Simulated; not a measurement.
ZrOs: the effect of dispersion

Crystal: ZrOs.

```
Os Zr
1.0
     3.26300    0.00000    0.00000
     0.00000    3.26300    0.00000
     0.00000    0.00000    3.26300
Os Zr
1 1
Cartesian
  0.0000 0.0000 0.0000
  1.6315 1.6315 1.6315
```

Alike in all runs:

- Program: an electronic-structure code
- Task: relaxation of cell and atoms
- Functional: PBEsol
- Potentials or basis: built-in PAW
- Cutoff: 420 eV (not typed: the program's choice for these potentials)
- k mesh: 8 × 8 × 8
- Occupations: fermi-dirac, width 0.05 eV
- Spin: no spin polarisation

Each run relaxes the cell or the atoms first.

```tsv
dispersion	relaxed volume (Å³/atom)	relaxed volume (Å³/atom)
none	17.09	17.09
D3(BJ)	16.61	16.61
D3(BJ)-ATM	16.70	16.70
D4	?	?
```

Q: What does the run with dispersion D4 give?

A: Relaxed volume 16.91 Å³/atom; relaxed volume 16.91 Å³/atom.

Caveats: the plane-wave basis is chosen anew once the cell has moved, so the energies of steps on either side of that aren't comparable; the PAW data sets come from PBE, with cores solved anew for the run's functional, which leaves a small shift of forces and pressure; pairwise dispersion overbinds metals, which lowers pressure and volume (some runs).

Timing: 4 timed runs behind this (inputs of 2 atoms) took 3.5 to 4.2 s of wall time each, on 2 threads of Arm Neoverse V2. Among them: PBEsol cell relaxation, 3.5 s; PBEsol+D4 cell relaxation, 4 s; PBEsol+D3(BJ) cell relaxation, 4.2 s. Each time covers all that its run computed. The hosts were shared with other jobs. The program was a development build.
